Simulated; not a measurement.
Sr₂AlPd₂, one structure, two calculations

Cell: an entry of the Crystallography Open Database (COD), ions relaxed with PBE at fixed cell.

```xyz
10
Lattice="0.0000 7.7912 3.0219 5.2073 0.0000 3.0219 5.2073 7.7912 0.0000" Properties=species:S:1:pos:R:3 pbc="T T T"
Sr    6.9495    7.0214    2.8827
Sr    3.4650    8.5610    2.8827
Sr    6.0686   10.9170    4.3936
Sr    9.5531   12.4566    4.3936
Al    0.0000    0.0000   -0.0019
Al    2.6036    3.8956    1.5090
Pd    1.6815    5.8893    2.8396
Pd    8.7330    9.6931    2.8396
Pd    6.1294    9.7849    1.3286
Pd    4.2851    5.7975    1.3286
```

Atom numbers follow the list; atoms alike are taken as one site, whose name carries the number of the first.

First run. All values are calculated (DFT, PBE, plane waves and PAW, scalar-relativistic, 420 eV cutoff, Γ-centred 7×7×7 k-points, Fermi–Dirac smearing 0.05 eV), not measured.

| site | atom | V_zz (10²¹ V/m²) | η |
| --- | --- | --- | --- |
| Sr | 1 | -6.61 | 0.85 |
| Al | 5 | -2.07 | 0.38 |
| Pd | 7 | -8.10 | 0.59 |

Second run. The same atoms and settings, except that the functional is r2SCAN and the cutoff is 500 eV.

(1) What does the second run give?

## Answers

(1) 

```
site  atom   V_zz     η  change of V_zz
  Sr     1  -6.93  0.80           -0.32
  Al     5  -1.79  0.33           +0.28
  Pd     7  -9.57  0.60           -1.47
```

The largest change of V_zz is on Pd, from -8.10 to -9.57. In per cent, |V_zz| changes by +5 on Sr, -13 on Al, +18 on Pd (all sites that start above 2).

With no gap above 0.1 eV, as in a metal, the gradients can converge slowly in k. Without spin–orbit coupling (the program notes it for Pd and Sr) the gradients can shift by some per cent, and by up to a factor of two, as the program warns.
For the first run: With these PAW files V_zz is typically within 2 to 3 % of all-electron values, but misses above 10 % occur on Pd.
For the second run: With these PAW files V_zz is typically within 2 to 3 % of all-electron values, but misses above 10 % occur on Al, Pd.

Time and hardware: of two timed runs behind this (inputs of 10 atoms), the shorter needed 4 min of wall time and the longer 5.8 min, on one thread of Arm Neoverse V1. Launch command: `dft run input.yaml --threads 1 --pin off --max-ram 3072MiB --backend cpu --events-out ev --progress --plain --runs-dir out`. The hosts were shared, so the times are rough. The program was a development build.
